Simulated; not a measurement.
# K$_{3}$BrO: what the electron mass says about interband coupling

Level of theory: DFT PBE, scalar-relativistic, plane waves, PAW.

Plane waves to 420 eV, a k mesh through Γ of 6×6×6 on the computed 5-atom cell and Gaussian smearing (0.02 eV); no spin polarisation.

Relaxed cell: Pm-3m, a = 5.273 Å, b = 5.273 Å, c = 5.273 Å, α = 90.00°, β = 90.00°, γ = 90.00°, 5 atoms in the primitive cell. Whether it is the stable form of this composition wasn't checked.

The direct gap at Γ is 0.896 eV, and at Γ the conduction band has a mass of 0.3557 mₑ and the lightest hole 0.5062 mₑ, both along x.

Task: Use two-band k·p theory to get the Kane energy. As an exercise, what mass follows if the true gap is 1.5 times the computed one (semilocal functionals can miss by more, threefold or worse in zinc and cadmium oxides)?

Result: Coupling to the valence top alone gives mₑ/m* = 1 + E_P/E_g, so E_P = E_g (mₑ/m* − 1) = 0.896 × (2.81 − 1) = 1.6 eV. The light hole is the mirror band, mₑ/mₗₕ = E_P/E_g − 1, and gives 2.7 eV; the spread shows what other bands add. Fits to experiment give about 15 to 31 eV for common tetrahedral semiconductors; the figure from the electron is a net one, lowered by higher conduction bands, and semilocal functionals tend to give less. With E_P fixed and E_g = 1.34 eV the mass becomes 0.453 mₑ: in this model the mass grows with the gap, in proportion where E_P ≫ E_g, which is why functionals that close gaps give light electrons. A correction that opens the gap also strengthens the coupling, so the true mass usually rises less. Remote bands and spin-orbit splitting are left out of the model.

Cost: 3 of the runs behind this (inputs of 5 atoms) needed 6.9 to 33 s of wall time each, on one thread (processor not recorded). For example: PBE single point, 33 s. The program was a development build.
